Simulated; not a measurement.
## FeBiO₃ at a changed volume — field gradients at the nuclei

The cell is a diffraction structure from the COD, relaxed with PBE at fixed cell and then changed (volume scaled by 1.02, ions relaxed).

```cif
data_FeBiO3
_symmetry_space_group_name_H-M 'R3c:H'
_symmetry_Int_Tables_number 161
_cell_length_a 5.6139
_cell_length_b 5.6139
_cell_length_c 13.9442
_cell_angle_alpha 90.000
_cell_angle_beta 90.000
_cell_angle_gamma 120.000
loop_
_atom_site_label
_atom_site_type_symbol
_atom_site_symmetry_multiplicity
_atom_site_Wyckoff_symbol
_atom_site_fract_x
_atom_site_fract_y
_atom_site_fract_z
Fe Fe 6 a 0.6667 0.3333 0.3051
Bi Bi 6 a 0.0000 0.0000 0.1957
O O 18 b 0.0161 0.4350 0.2429
```

One atom of each set is listed; the run and its k-mesh use a cell of 10 atoms with edges of 5.61, 5.61, 5.67 Å.

Level of theory: DFT, PBE, plane waves and PAW, scalar-relativistic, collinear spin, 420 eV cutoff, Γ-centred 7×8×7 k-points, Fermi–Dirac smearing 0.02 eV. Start moments as typed (μB): 5 on each Fe, none on the rest. The program fits them to the shells of the files, so those used differ somewhat.

Conventions: |V_zz| ≥ |V_yy| ≥ |V_xx|, η = (V_xx − V_yy)/V_zz, C_Q = eQV_zz/h.

209Bi: I = 9/2, Q = -516.0 mb; O-17: I = 5/2, Q = -25.58 mb. Q values from Pyykkö, Mol. Phys. 116, 1328 (2018).

```json
{"site": "Fe", "atoms": "2", "first shell": "6 O at 1.95–2.16 Å", "V_xx, V_yy, V_zz (10²¹ V/m²)": "-1.45, -1.45, 2.90", "η": "0.00", "C_Q (MHz)": "–"}
{"site": "Bi", "atoms": "2", "first shell": "6 O at 2.31–2.49 Å", "V_xx, V_yy, V_zz (10²¹ V/m²)": "9.70, 9.74, -19.44", "η": "0.00", "C_Q (MHz)": "243"}
{"site": "O", "atoms": "6", "first shell": "2 Fe at 1.95–2.16 Å, 2 Bi at 2.31–2.49 Å; also 1 Bi at 3.28 Å", "V_xx, V_yy, V_zz (10²¹ V/m²)": "0.97, 2.18, -3.15", "η": "0.38", "C_Q (MHz)": "1.95"}
```

Fe has no stable isotope with a ground-state quadrupole moment in the table, so no C_Q is given.

The moments were started parallel, and the run ended with some of them reversed. Spin–orbit coupling is left out, which by the program's warning shifts gradients at and beside heavy atoms such as Bi by some per cent, and by up to a factor of two. With these PAW files V_zz is typically within 2 to 3 % of all-electron values, but misses above 10 % occur on Fe. The magnetic order is the one that the run reached from its start moments, not necessarily the measured one.

The run behind this (10 atoms in its input) needed 5.8 min on 4 threads of Intel Xeon Platinum 8488C (Sapphire Rapids), with a peak memory of 3.3 GiB. The command was `dft run input.yaml --threads 4 --pin off --max-ram 8192MiB --backend cpu --events-out ev --progress --plain --runs-dir out`. The host was shared with other jobs. The program was a development build.
